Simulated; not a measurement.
Al2O3:

```xyz
10
Lattice="2.3988 1.3849 4.4627 -2.3988 1.3849 4.4627 0.0000 -2.7699 4.4627" Properties=species:S:1:pos:R:3 pbc="T T T"
Al    0.0000    0.0000    9.2806
Al    0.0000    0.0000    4.1075
Al    0.0000    0.0000    6.6941
Al    0.0000    0.0000    0.0000
O    -0.6910   -1.2973    5.4640
O    -1.4690   -0.0502    7.9241
O     0.7780   -1.2471    7.9241
O    -0.7780    1.2471    5.4640
O     1.4690    0.0502    5.4640
O     0.6910    1.2973    7.9241
```

Measurements of this composition are mostly on another form, of space group No. 167.

Base run:

* Program: an electronic-structure code
* Functional: PBEsol
* Potentials or basis: built-in PAW
* Cutoff: 420 eV (not typed: the program's choice for these potentials)
* k mesh: 5 × 5 × 5
* Occupations: fermi-dirac, width 0.05 eV
* Spin: no spin polarisation

Its results: band gap on the k mesh 5.96 eV, indirect (least direct gap 5.98 eV); pressure 2.8 GPa; largest force 0.151 eV/Å.

Q: The run is repeated on the same cell with these changes: functional from PBEsol to revPBE. What comes out?

A: Band gap on the k mesh 6.17 eV, indirect (least direct gap 6.18 eV); pressure 11.8 GPa; largest force 0.335 eV/Å.

revPBE binds less tightly than PBEsol, so the same cell stands under more pressure.

Caveats: the PAW data sets come from PBE, with cores solved anew for the run's functional, which leaves a small shift of forces and pressure.

Wall times with 10 atoms in the input: revPBE band structure, 4.3 s; PBEsol band structure, 6.2 s. They ran on 4 threads of Arm Neoverse V2. Launch command: `dft run input.yaml --threads 4 --pin off --max-ram 11264MiB --backend cpu --events-out ev --progress --plain --runs-dir out`. This isn't a like-for-like benchmark. The hosts were shared with other jobs. The program was a development build.
